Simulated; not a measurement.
## Relaxing Nb₃Si

Level of theory: DFT PBE, scalar-relativistic, plane waves, PAW. Cutoff 420 eV, Γ-centred k mesh, Gaussian smearing, no spin polarisation in the final step.

The start is a database structure of Nb₃Si, space group Pm-3m (No. 221).

```xyz
4
Lattice="4.2200 0.0000 0.0000 0.0000 4.2200 0.0000 0.0000 0.0000 4.2200" Properties=species:S:1:pos:R:3 pbc="T T T"
Nb    0.0000    2.1100    2.1100
Nb    2.1100    0.0000    2.1100
Nb    2.1100    2.1100    0.0000
Si    0.0000    0.0000    0.0000
```

Steps on the 4×4×4 mesh (4 atoms). 5 of 5 steps are shown, and the free energy counts from the last. Trial steps that were taken back and renewals of the plane-wave basis can be among the rows.

| step | ΔF (meV/atom) | V (Å³/atom) | P (GPa) |
| --- | --- | --- | --- |
| 1 | 94.6 | 18.79 | -14.91 |
| 2 | 19.7 | 16.17 | 8.84 |
| 3 | 0.3 | 17.06 | -1.30 |
| 4 | -0.3 | 16.93 | -0.05 |
| 5 | 0.0 | 16.93 | -0.05 |

A final relaxation ran on a 12×12×12 mesh. The relaxed crystal, Pm-3m (No. 221):

```
Nb Si
1.0
     4.06949    0.00000    0.00000
     0.00000    4.06949    0.00000
     0.00000    0.00000    4.06949
Nb Si
3 1
Direct
  0.00000 0.50000 0.50000
  0.50000 0.00000 0.50000
  0.50000 0.50000 0.00000
  0.00000 0.00000 0.00000
```

```
Volume per atom          : 16.85 Å³
Density                  : 7.56 g/cm³
Energy over the elements : -0.24 eV/atom
Gap on the 12×12×12 mesh : 0 eV (a metal)
```

The zero of energy is the elements' standard structures at the same level; no fitted shifts are applied.

The final run used a 12×12×12 mesh on its 4-atom cell and 0.10 eV smearing. The k mesh leaves about 4 meV/atom of noise in metals.

A structure relaxed within its symmetry needn't be a true minimum.

Cost: 3 runs of about 0.34 core-minutes in all, on Intel Xeon 6975P-C (Granite Rapids) (shared hosts).